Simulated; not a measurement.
Input and command of a calculation (plane waves; scalar-relativistic PAW potentials unless the input names others):

```yaml
crystal:
  lattice:
    - [2.5770235774, 1.4878452561, 4.4782731429]
    - [-2.5770235774, 1.4878452561, 4.4782731429]
    - [0.0, -2.9756905123, 4.4782731429]
  atoms:
    - { symbol: Zn, position: [0.2842051842, 0.2842051842, 0.2842051842] }
    - { symbol: Zn, position: [0.7842051842, 0.7842051842, 0.7842051842] }
    - { symbol: Sn, position: [0.0040016747, 0.0040016747, 0.0040016747] }
    - { symbol: Sn, position: [0.5040016747, 0.5040016747, 0.5040016747] }
    - { symbol: O, position: [0.8968173011, 0.2085501523, 0.6050246877] }
    - { symbol: O, position: [0.6050246877, 0.8968173011, 0.2085501523] }
    - { symbol: O, position: [0.2085501523, 0.6050246877, 0.8968173011] }
    - { symbol: O, position: [0.1050246877, 0.7085501523, 0.3968173011] }
    - { symbol: O, position: [0.7085501523, 0.3968173011, 0.1050246877] }
    - { symbol: O, position: [0.3968173011, 0.1050246877, 0.7085501523] }
basis:
  ecutwfc: 420
kpoints:
  mp_grid: { grid: [6, 6, 6] }
hamiltonian:
  xc: pbe
scf:
  occupations: { method: fermi_dirac, width: 0.3 }
  n_extra_bands: 0
  max_iter: 60
output:
  forces: true
  eigenvalues: true
  stress: true
relax:
  adjacent_minimum: "off"
  f_tol: 0.01
  max_steps: 30
  cell: { stress_tol: 0.1, fix: [volume] }
```

```bash
dft run input.yaml --threads 2 --pin off --max-ram 5120MiB --backend cpu --events-out ev --progress --plain --runs-dir out
```

**Question.** What is wrong with this input?

**Answer.** The program refuses it, because of too few bands (scf.n_extra_bands: not typed → 0). Also changed, but not at fault: scf.occupations: {"method": "gaussian", "width": 0.02} → {"method": "fermi_dirac", "width": 0.3}. With the sound run's settings it is accepted.

Abridged log:
```
Error: inconsistent input (scf.n_extra_bands, scf.occupations.method): n_bands = 44 leaves no empty band above the 44 bands per channel that the deck's 88 electrons occupy, and the occupations search for the Fermi level (a smearing at a finite width, or tetrahedra): a level found among occupied bands alone can fill a metal as an insulator; raise scf.n_extra_bands until at least 45 bands are solved (omitted, it auto-derives to 57) (see scf.n_extra_bands in the input reference)
```